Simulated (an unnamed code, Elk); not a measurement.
## Core-level binding energy of Cu in YCu

```
Y Cu
1.0
     0.00000    3.45812    3.45812
     3.45812    0.00000    3.45812
     3.45812    3.45812    0.00000
Y Cu
2 2
Direct
  0.00000 0.00000 0.00000
  0.50000 0.50000 0.50000
  0.25000 0.25000 0.25000
  0.75000 0.75000 0.75000
```

The cell is Materials Project entry mp-712, used as a structure alone.

All numbers are PBE results (scalar-relativistic) from Elk 11.2.3 (with local patches), with a Γ-centred 7×7×7 k mesh, Fermi–Dirac smearing of 0.082 eV, R·Kmax = 7, lmax = 8, sphere radii Y 2.79, Cu 2.58 bohr, no spin polarisation. Methods: all-electron APW+lo with Dirac cores.

Elk's basis wasn't converged run by run.

Part or all of an electron is taken from a core state of atom 3 (Cu) and put into the lowest empty bands, so the cell stays neutral. The hole repeats at 4.9 Å and is shared by both spins, which makes its energy higher than that of a spin-polarised hole, most of all for deep s shells.

```json
{"hole": "0.25 in 2p3/2", "ground-state level below the Fermi level (eV)": "908.47", "ΔE per electron (eV)": "914.01", "level below the new Fermi level (eV)": "919.86", "valence charge drawn into the sphere (e)": "0.220"}
{"hole": "0.50 in 2p3/2", "ground-state level below the Fermi level (eV)": "908.47", "ΔE per electron (eV)": "919.80", "level below the new Fermi level (eV)": "931.58", "valence charge drawn into the sphere (e)": "0.423"}
{"hole": "1.00 in 2p3/2", "ground-state level below the Fermi level (eV)": "908.47", "ΔE per electron (eV)": "931.69", "level below the new Fermi level (eV)": "955.91", "valence charge drawn into the sphere (e)": "?"}
{"hole": "1.00 in 2p1/2", "ground-state level below the Fermi level (eV)": "928.96", "ΔE per electron (eV)": "952.88", "level below the new Fermi level (eV)": "?", "valence charge drawn into the sphere (e)": "0.798"}
```

**Question.** Give the missing entry: row "1.00 in 2p1/2", column "level below the new Fermi level (eV)".

**Answer.** 977.82.

**Question.** What belongs in the row "1.00 in 2p3/2", column "valence charge drawn into the sphere (e)"?

**Answer.** 0.797.

**Question.** Which two entries should agree by Slater's transition-state argument, and do they?

**Answer.** The level at half a hole and the energy of the whole hole: 931.58 against 931.69 eV, a difference of -0.10 eV. The whole hole costs 23.2 eV more than the depth of the ground-state level.

**Question.** What spin–orbit splitting do the two whole holes give?

**Answer.** 21.20 eV, against 20.49 eV between the ground-state levels.

**Question.** What does the unnamed code give on PAW files with a hole dataset, in the same cell and mesh (cutoff 420 eV, files made under PBE, valence without spin)?

**Answer.** 2p 936.65 eV. For p, d and f shells these are weighted means of the spin–orbit lines, which lie above the line of higher j. The two programs treat the hole's spin and the core's relativity in different ways, so their absolute values needn't agree.

The d density of states in the atom's sphere (states/eV, from each run's Fermi level), which dipole absorption from the hole's shell reaches:

```tsv
E (eV)	ground state	whole hole
-1.0	0.153	0.034
-0.5	0.195	0.027
0.0	0.156	0.052
0.5	0.240	0.045
1.0	0.096	0.028
1.5	0.080	0.050
2.0	0.085	0.045
2.5	0.079	0.057
3.0	0.105	0.089
3.5	0.165	0.102
4.0	0.135	0.053
4.5	0.051	0.029
5.0	0.026	0.027
5.5	0.030	0.019
6.0	0.025	0.018
6.5	0.023	0.021
7.0	0.025	0.032
7.5	0.038	0.040
8.0	0.047	0.047
8.5	0.053	0.076
9.0	0.078	0.144
9.5	0.149	0.120
```

Wall times with 4 atoms in the input: unnamed code, 12 s, on one thread of Arm Neoverse V1. The hosts were shared, and the unnamed code was a development build.
